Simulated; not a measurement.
ZrPRu, 9 atoms in the cell. Symmetry: P-62m, No. 189, hexagonal system. Conventional cell: a = 6.454 Å, b = 6.454 Å, c = 3.801 Å, α = 90.00°, β = 90.00°, γ = 120.00°. Ru (site symmetry m2m) has 4 P at 2.47 to 2.49 Å and 2 Ru at 2.73 Å as nearest neighbours. Zr (site symmetry m2m) has 5 P at 2.68 to 2.72 Å and 6 Ru at 2.90 to 3.01 Å as nearest neighbours. P (site symmetry -62m) is surrounded by 6 Ru at 2.47 Å and 3 Zr at 2.68 Å. P (site symmetry -6) has 3 Ru at 2.49 Å and 6 Zr at 2.72 Å as nearest neighbours. The cell is a database's computed one.

```yaml
Program: an electronic-structure code
Task: band structure
Functional: r2SCAN
Potentials_or_basis: built-in PAW
Cutoff: "500 eV (not typed: the program's choice for these potentials)"
k_mesh: 5 × 5 × 7
Occupations: fermi-dirac, width 0.05 eV
Spin: no spin polarisation
Path: "[[\"G\", \"M\", \"K\", \"G\", \"A\", \"L\", \"H\", \"A\"], [\"L\", \"M\"], [\"K\", \"H\"]]"
Points_for_each_segment_of_the_path: 10
```

Potentials or basis: built-in PAW.

Launch:

```sh
$ dft run input.yaml --threads 4 --pin off --max-ram 11264MiB --backend cpu --events-out ev --progress --plain --runs-dir out
```

Hardware: 4 threads of Intel(R) Xeon(R) Processor @ 2.50GHz (Skylake/Cascade Lake), on a shared host.

**Question.** Estimate the wall time of this run.

**Answer.** It took 80 s on 4 threads of Intel(R) Xeon(R) Processor @ 2.50GHz (Skylake/Cascade Lake) (shared host), peak memory 1.3 GiB. Counts: scf iterations 8, plane waves 3499, k points 20, bands 72.
